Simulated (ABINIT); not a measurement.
AlAs:

```
CELL_PARAMETERS angstrom
0.00000 2.83040 2.83040
2.83040 0.00000 2.83040
2.83040 2.83040 0.00000
ATOMIC_POSITIONS crystal
As 0.75000 0.75000 0.75000
Al 0.00000 0.00000 0.00000
```

Base run:

```yaml
Program: ABINIT 10.8.3 (patched build)
Functional: rPW86PBE
Potentials_or_basis: JTH PAW PBE v2.0 sp
Cutoff: 544 eV
k_mesh: 8 × 8 × 8
Occupations: fermi-dirac, width 0.05 eV
Spin: no spin polarisation
```

Its results: band gap on the k mesh 1.57 eV, indirect (least direct gap 2.01 eV); pressure 4.8 GPa.

Problem. After a change of settings the same cell gave: band gap on the k mesh 1.38 eV, indirect (least direct gap 2.03 eV); pressure 1.1 GPa. Which change was it?
A. functional from rPW86PBE to LDA; potentials or basis from JTH PAW PBE v2.0 sp to JTH PAW LDA v2.0 sp
B. functional from rPW86PBE to AM05
C. functional from rPW86PBE to LDA; potentials or basis from JTH PAW PBE v2.0 sp to JTH PAW LDA v2.0; valence electrons from 8 to 18
D. functional from rPW86PBE to OLYP; potentials or basis from JTH PAW PBE v2.0 sp to JTH PAW PBE v2.0; valence electrons from 8 to 18

Solution. B.

Caveats: the PAW data sets were made with another functional, which shifts forces and pressure a little; this set keeps more shells in the core, which shifts pressures and gaps.

Runs at the PBE level aren't shown here.

Time and hardware: 13 timed runs behind this (inputs of 2 atoms) took 18 s to 4.1 min of wall time each (median 40 s), on one thread of AMD EPYC 9R45 (Zen 5) or Arm Neoverse V1. For example: rPW86PBE band structure, 18 s; OLYP band structure, 76 s. Launch command: `abinit run.abi > log 2>&1`. The times give a sense of scale, and aren't a controlled comparison. The hosts were shared, so the times are rough.
